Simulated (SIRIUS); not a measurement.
# TiMo (Cmmm) in SIRIUS: further runs

The runs below take TiMo through single point, with PBE.

Everything below comes from runs of SIRIUS 7.12.0. Logs are shortened: lines on timing, memory, paths and dates and some standing lists are left out, and cuts for length are marked. The log counts tension as positive stress, the text compression.

## 1. The structure

The structure is orthorhombic, space group Cmmm (No. 65). Conventional cell: a = 3.187 Å, b = 4.721 Å, c = 4.251 Å, α = 90.00°, β = 90.00°, γ = 90.00°. Mo (site symmetry mmm) has 4 Ti at 2.66 Å and 4 Mo at 2.85 Å as nearest neighbours. Ti (site symmetry mmm) is surrounded by 4 Mo at 2.66 Å and 4 Ti at 2.85 Å.

The cell comes from a database or a generator and needn't be the stable form of this composition.

## 2. Single point, PBE

sirius.json reads:

```json
{
  "control": {
    "processing_unit": "cpu",
    "std_evp_solver_name": "lapack",
    "gen_evp_solver_name": "lapack",
    "verbosity": 2,
    "print_forces": true,
    "ortho_rf": true,
    "use_second_variation": true,
    "rmt_max": 3.0,
    "num_bands_to_print": 24,
    "save_wf": true
  },
  "parameters": {
    "electronic_structure_method": "full_potential_lapwlo",
    "xc_functionals": ["XC_GGA_X_PBE", "XC_GGA_C_PBE"],
    "core_relativity": "dirac",
    "valence_relativity": "iora",
    "num_fv_states": 24,
    "smearing": "fermi_dirac",
    "smearing_width": 0.0003674932,
    "pw_cutoff": 20,
    "gk_cutoff": 3.68,
    "lmax_apw": 11,
    "lmax_rho": 8,
    "lmax_pot": 8,
    "num_mag_dims": 0,
    "auto_rmt": 0,
    "ngridk": [10, 10, 6],
    "shiftk": [0, 0, 0],
    "num_dft_iter": 80,
    "energy_tol": 1e-07,
    "density_tol": 1e-05,
    "use_symmetry": true
  },
  "settings": {"tol_ne": 1e-10},
  "iterative_solver": {"type": "exact"},
  "mixer": {"type": "anderson", "beta": 0.5, "max_history": 8},
  "unit_cell": {
    "lattice_vectors": [[3.0114146399, -4.460552715, 0.0], [3.0114146399, 4.460552715, 0.0], [0.0, 0.0, 8.0326994735]],
    "atom_types": ["Mo", "Ti"],
    "atom_files": {"Mo": "Mo.json", "Ti": "Ti.json"},
    "atoms": {"Mo": [[0.0, 0.0, 0.0]], "Ti": [[0.5, 0.5, 0.5]]}
  }
}
```

Mo.json reads:

```json
{
  "name": "molybdenum",
  "symbol": "Mo",
  "number": 42,
  "mass": 95.96,
  "rmin": 1e-06,
  "rmt": 2.54,
  "nrmt": 800,
  "rinf": 17.03,
  "core": "1s2s2p3s3p3d",
  "valence": [
    {"basis": [{"enu": 0.16, "dme": 0, "n": 0, "auto": 0}, {"enu": 0.16, "dme": 1, "n": 0, "auto": 0}]},
    {"l": 0, "n": 1, "basis": [{"enu": 0.26, "dme": 0, "n": 0, "auto": 0}]},
    {"l": 1, "n": 2, "basis": [{"enu": 0.26, "dme": 0, "n": 0, "auto": 0}]},
    {"l": 2, "n": 3, "basis": [{"enu": 0.26, "dme": 0, "n": 0, "auto": 0}]},
    {"l": 3, "n": 4, "basis": [{"enu": 0.26, "dme": 0, "n": 0, "auto": 0}]}
  ],
  "lo": [
    {"l": 0, "basis": [{"enu": 0.26, "dme": 0, "n": 0, "auto": 0}, {"enu": 0.26, "dme": 1, "n": 0, "auto": 0}]},
    {
      "l": 0,
      "basis": [{"enu": -1.9559, "dme": 0, "n": 4, "auto": 1}, {"enu": -1.9559, "dme": 1, "n": 4, "auto": 1}]
    },
    {
      "l": 0,
      "basis": [{"enu": -1.9559, "dme": 1, "n": 4, "auto": 1}, {"enu": 0.26, "dme": 0, "n": 0, "auto": 0}]
    },
    {"l": 0, "basis": [{"enu": 0.26, "dme": 0, "n": 0, "auto": 0}, {"enu": 2.74, "dme": 0, "n": 0, "auto": 0}]},
    {"l": 1, "basis": [{"enu": 0.26, "dme": 0, "n": 0, "auto": 0}, {"enu": 0.26, "dme": 1, "n": 0, "auto": 0}]},
    {
      "l": 1,
      "basis": [{"enu": -1.0113, "dme": 0, "n": 4, "auto": 1}, {"enu": -1.0113, "dme": 1, "n": 4, "auto": 1}]
    },
    {
      "l": 1,
      "basis": [{"enu": -1.0113, "dme": 1, "n": 4, "auto": 1}, {"enu": 0.26, "dme": 0, "n": 0, "auto": 0}]
    },
    {"l": 1, "basis": [{"enu": 0.26, "dme": 0, "n": 0, "auto": 0}, {"enu": 3.112, "dme": 0, "n": 0, "auto": 0}]},
    {"l": 2, "basis": [{"enu": 0.26, "dme": 0, "n": 0, "auto": 0}, {"enu": 0.26, "dme": 1, "n": 0, "auto": 0}]},
    {"l": 2, "basis": [{"enu": 0.26, "dme": 1, "n": 0, "auto": 0}, {"enu": 0.26, "dme": 2, "n": 0, "auto": 0}]},
    {"l": 2, "basis": [{"enu": 0.26, "dme": 0, "n": 0, "auto": 0}, {"enu": 2.678, "dme": 0, "n": 0, "auto": 0}]},
    {"l": 3, "basis": [{"enu": 0.26, "dme": 0, "n": 0, "auto": 0}, {"enu": 0.26, "dme": 1, "n": 0, "auto": 0}]},
    {"l": 3, "basis": [{"enu": 0.26, "dme": 0, "n": 0, "auto": 0}, {"enu": 2.957, "dme": 0, "n": 0, "auto": 0}]}
  ],
  "free_atom": [... radial grid and density of the free atom, the start of the SCF ...]
}
```

Ti.json reads:

```json
{
  "name": "titanium",
  "symbol": "Ti",
  "number": 22,
  "mass": 47.867,
  "rmin": 1e-06,
  "rmt": 2.39,
  "nrmt": 800,
  "rinf": 17.51,
  "core": "1s2s2p",
  "valence": [
    {"basis": [{"enu": 0.16, "dme": 0, "n": 0, "auto": 0}, {"enu": 0.16, "dme": 1, "n": 0, "auto": 0}]},
    {"l": 0, "n": 1, "basis": [{"enu": 0.26, "dme": 0, "n": 0, "auto": 0}]},
    {"l": 1, "n": 2, "basis": [{"enu": 0.26, "dme": 0, "n": 0, "auto": 0}]},
    {"l": 2, "n": 3, "basis": [{"enu": 0.26, "dme": 0, "n": 0, "auto": 0}]},
    {"l": 3, "n": 4, "basis": [{"enu": 0.26, "dme": 0, "n": 0, "auto": 0}]}
  ],
  "lo": [
    {"l": 0, "basis": [{"enu": 0.26, "dme": 0, "n": 0, "auto": 0}, {"enu": 0.26, "dme": 1, "n": 0, "auto": 0}]},
    {
      "l": 0,
      "basis": [{"enu": -1.8603, "dme": 0, "n": 3, "auto": 1}, {"enu": -1.8603, "dme": 1, "n": 3, "auto": 1}]
    },
    {
      "l": 0,
      "basis": [{"enu": -1.8603, "dme": 1, "n": 3, "auto": 1}, {"enu": 0.26, "dme": 0, "n": 0, "auto": 0}]
    },
    {"l": 0, "basis": [{"enu": 0.26, "dme": 0, "n": 0, "auto": 0}, {"enu": 3.0611, "dme": 0, "n": 0, "auto": 0}]},
    {"l": 1, "basis": [{"enu": 0.26, "dme": 0, "n": 0, "auto": 0}, {"enu": 0.26, "dme": 1, "n": 0, "auto": 0}]},
    {
      "l": 1,
      "basis": [{"enu": -1.0003, "dme": 0, "n": 3, "auto": 1}, {"enu": -1.0003, "dme": 1, "n": 3, "auto": 1}]
    },
    {
      "l": 1,
      "basis": [{"enu": -1.0003, "dme": 1, "n": 3, "auto": 1}, {"enu": 0.26, "dme": 0, "n": 0, "auto": 0}]
    },
    {"l": 1, "basis": [{"enu": 0.26, "dme": 0, "n": 0, "auto": 0}, {"enu": 3.4812, "dme": 0, "n": 0, "auto": 0}]},
    {"l": 2, "basis": [{"enu": 0.26, "dme": 0, "n": 0, "auto": 0}, {"enu": 0.26, "dme": 1, "n": 0, "auto": 0}]},
    {"l": 2, "basis": [{"enu": 0.26, "dme": 1, "n": 0, "auto": 0}, {"enu": 0.26, "dme": 2, "n": 0, "auto": 0}]},
    {"l": 2, "basis": [{"enu": 0.26, "dme": 0, "n": 0, "auto": 0}, {"enu": 2.991, "dme": 0, "n": 0, "auto": 0}]},
    {"l": 3, "basis": [{"enu": 0.26, "dme": 0, "n": 0, "auto": 0}, {"enu": 0.26, "dme": 1, "n": 0, "auto": 0}]},
    {"l": 3, "basis": [{"enu": 0.26, "dme": 0, "n": 0, "auto": 0}, {"enu": 3.3062, "dme": 0, "n": 0, "auto": 0}]}
  ],
  "free_atom": [... radial grid and density of the free atom, the start of the SCF ...]
}
```

sirius_start.json reads:

```json
{
  "control": {
    "processing_unit": "cpu",
    "std_evp_solver_name": "lapack",
    "gen_evp_solver_name": "lapack",
    "verbosity": 1,
    "print_forces": false,
    "ortho_rf": true,
    "use_second_variation": true,
    "rmt_max": 3.0,
    "num_bands_to_print": 24,
    "save_wf": false
  },
  "parameters": {
    "electronic_structure_method": "full_potential_lapwlo",
    "xc_functionals": ["XC_LDA_X", "XC_LDA_C_PW"],
    "core_relativity": "dirac",
    "valence_relativity": "iora",
    "num_fv_states": 24,
    "smearing": "fermi_dirac",
    "smearing_width": 0.0055123983,
    "pw_cutoff": 20,
    "gk_cutoff": 2.95,
    "lmax_apw": 11,
    "lmax_rho": 8,
    "lmax_pot": 8,
    "num_mag_dims": 0,
    "auto_rmt": 0,
    "ngridk": [4, 4, 2],
    "shiftk": [0, 0, 0],
    "num_dft_iter": 30,
    "energy_tol": 0.01,
    "density_tol": 0.05,
    "use_symmetry": true
  },
  "settings": {"tol_ne": 1e-10},
  "iterative_solver": {"type": "exact"},
  "mixer": {"type": "anderson", "beta": 0.5, "max_history": 8},
  "unit_cell": {
    "lattice_vectors": [[3.0114146399, -4.460552715, 0.0], [3.0114146399, 4.460552715, 0.0], [0.0, 0.0, 8.0326994735]],
    "atom_types": ["Mo", "Ti"],
    "atom_files": {"Mo": "Mo.json", "Ti": "Ti.json"},
    "atoms": {"Mo": [[0.0, 0.0, 0.0]], "Ti": [[0.5, 0.5, 0.5]]}
  }
}
```

Potentials or basis: all-electron FP-LAPW, apw+lo standard.

Started as:

```sh
$ OMP_NUM_THREADS=1 sirius.scf --input=sirius_start.json --output=start.json
$ OMP_NUM_THREADS=1 sirius.scf --input=sirius.json --output=output.json --task=1
```

The program printed:

```text
[info] SIRIUS version : 7.12.0
[info] number of MPI ranks           : 1
[info] MPI grid                      : 1 1
[info] maximum number of OMP threads : 1
[fft] FFT context for density and potential
[fft] =====================================
[fft]   plane wave cutoff                     : 20
[fft]   grid size                             : 40 40 54   total : 86400
[fft]   grid limits                           : -19 20   -19 20   -26 27
[fft]   number of G-vectors within the cutoff : 29105
[fft]   number of G-shells                    : 3998
[fft] FFT context for coarse grid
[fft] =====================================
[fft]   plane wave cutoff                     : 7.36
[fft]   grid size                             : 15 15 24   total : 5400
[fft]   grid limits                           : -7 7   -7 7   -11 12
[fft]   number of G-vectors within the cutoff : 1451
[fft]   number of G-shells                    : 234
[unit cell] lattice vectors
[unit cell]   a1 :       3.0114146399     -4.4605527150      0.0000000000
[unit cell]   a2 :       3.0114146399      4.4605527150      0.0000000000
[unit cell]   a3 :       0.0000000000      0.0000000000      8.0326994735
[unit cell] reciprocal lattice vectors
[unit cell]   b1 :       1.0432281931     -0.7043056891      0.0000000000
[unit cell]   b2 :       1.0432281931      0.7043056891     -0.0000000000
[unit cell]   b3 :      -0.0000000000      0.0000000000      0.7822009684
[unit cell] unit cell volume :       215.79965615 [a.u.^3]
[unit cell] 1/sqrt(omega)    :         0.06807296
[unit cell] MT volume        :       125.82699775 (58.31%)
[unit cell] IT volume        :        89.97265839 (41.69%)
[unit cell] number of atom types : 2
[unit cell] type id : 0 symbol : Mo mt_radius :   2.540000 num_atoms : 1
[unit cell] type id : 1 symbol : Ti mt_radius :   2.390000 num_atoms : 1
[unit cell] total number of atoms : 2
[unit cell] number of symmetry classes : 2
[unit cell] atom id  type id  class id             position                      vector_field
[unit cell] ------------------------------------------------------------------------------------------
[unit cell]      0        0        0      0.00000   0.00000   0.00000      0.00000   0.00000   0.00000
[unit cell]      1        1        1      0.50000   0.50000   0.50000      0.00000   0.00000   0.00000
[unit cell] atom id         position (Cartesian, a.u.)
[unit cell] ---------------------------------------------
[unit cell]      0       0.000000    0.000000    0.000000
[unit cell]      1       3.011415    0.000000    4.016350
[unit cell] class id : 0 atom id : 0
[... 460 lines left out ...]
[diagonalize] ik:  123   -1.828721   -1.734292   -0.896977   -0.882293   -0.879929   -0.875839   -0.865891   -0.859600    0.254491    0.264396    0.286462    0.307766    0.374388    0.388536    0.411783    0.414599    0.481568    0.535680    0.622693    0.626501    0.669926    0.746223    0.862696    0.873752
[generate_core_charge_density] atom class : 0
[generate_core_charge_density]   n,l,k : 1 0 1  energy :        -727.60985710
[generate_core_charge_density]   n,l,k : 2 0 1  energy :        -102.28913927
[generate_core_charge_density]   n,l,k : 2 1 1  energy :         -94.05629139
[generate_core_charge_density]   n,l,k : 2 1 2  energy :         -90.13994645
[generate_core_charge_density]   n,l,k : 3 0 1  energy :         -16.97089917
[generate_core_charge_density]   n,l,k : 3 1 1  energy :         -13.83844082
[generate_core_charge_density]   n,l,k : 3 1 2  energy :         -13.19360931
[generate_core_charge_density]   n,l,k : 3 2 2  energy :          -7.65786784
[generate_core_charge_density]   n,l,k : 3 2 3  energy :          -7.53577894
[generate_core_charge_density] atom class : 1
[generate_core_charge_density]   n,l,k : 1 0 1  energy :        -178.36082285
[... 34 lines left out ...]
[find] valence_eval_sum               :     -14.41500044
[find] core_eval_sum                  :   -2888.40211776
[find] kinetic energy                 :    5060.32453910
[find] enuc                           :   -5924.15235670
[find] <rho|V^{XC}>                   :    -216.22228392
[find] <rho|E^{XC}>                   :    -166.12776444
[find] <mag|B^{XC}>                   :       0.00000000
[find] <rho|V^{H}>                    :   -7746.91937338
[find] smearing (-TS)                 :      -0.00002112
[find] SCF correction                 :       0.00000135
[find] Total energy                   :   -4903.41526738 (Ha),   -9806.83053476 (Ry)
[find] Free energy (E-TS)             :   -4903.41528850 (Ha),   -9806.83057700 (Ry)
[find] band gap (eV)                  :       0.00000000
[find] Efermi                         :       0.36984150
[find] iteration : 11, RMS (target) : 2.0210e-06 (1.0000e-05) , energy difference (target) : 1.5929e-08 (1.0000e-07)
[find] converged after 12 SCF iterations!
[find] Charges and magnetic moments
[find] --------------------------------------------------------------------------------
[find] atom      charge    core leakage
[find] --------------------------------------------------------------------------------
[find]    0   40.432947    4.958092e-07
[find]    1   20.480833    6.723160e-10
[find] total core leakage    : 4.96481490e-07
[find] interstitial charge   : 3.086217
[find] total charge          : 63.999997
[find] Energy
[find] --------------------------------------------------------------------------------
[find] valence_eval_sum               :     -14.41500044
[find] core_eval_sum                  :   -2888.40211776
[find] kinetic energy                 :    5060.32453910
[find] enuc                           :   -5924.15235670
[find] <rho|V^{XC}>                   :    -216.22228392
[find] <rho|E^{XC}>                   :    -166.12776444
[find] <mag|B^{XC}>                   :       0.00000000
[find] <rho|V^{H}>                    :   -7746.91937338
[find] smearing (-TS)                 :      -0.00002112
[find] SCF correction                 :       0.00000135
[find] Total energy                   :   -4903.41526738 (Ha),   -9806.83053476 (Ry)
[find] Free energy (E-TS)             :   -4903.41528850 (Ha),   -9806.83057700 (Ry)
[find] band gap (eV)                  :       0.00000000
[find] Efermi                         :       0.36984150
[ground_state]
[ground_state] ==== total Forces in Ha/bohr =====
[ground_state] atom:    0, force:       0.0000000      0.0000000      0.0000000
[ground_state] atom:    1, force:       0.0000000      0.0000000      0.0000000
[ground_state] ==== contribution from density =====
[ground_state] atom:    0, force:       0.0000000      0.0000000      0.0000000
[ground_state] atom:    1, force:       0.0000000      0.0000000      0.0000000
[ground_state] ==== contribution from Hartree potential =====
[ground_state] atom:    0, force:       0.0000000      0.0000000      0.0000000
[ground_state] atom:    1, force:       0.0000000      0.0000000      0.0000000
[ground_state] ==== contribution from IBS =====
[ground_state] atom:    0, force:       0.0000000      0.0000000      0.0000000
[ground_state] atom:    1, force:       0.0000000      0.0000000      0.0000000
```

Wall time 2.6 min (1 thread of Arm Neoverse V1, shared host); peak memory 0.68 GiB.

Results:

```
Free energy                                       : -133428.7273 eV
Band gap on the k mesh                            : none (metal or under the smearing width)
All electrons inside the program's atomic spheres : Mo 40.43; Ti 20.48 (radii Mo 2.54, Ti 2.39 bohr)
```

(Part 1 of 3 ends here.)
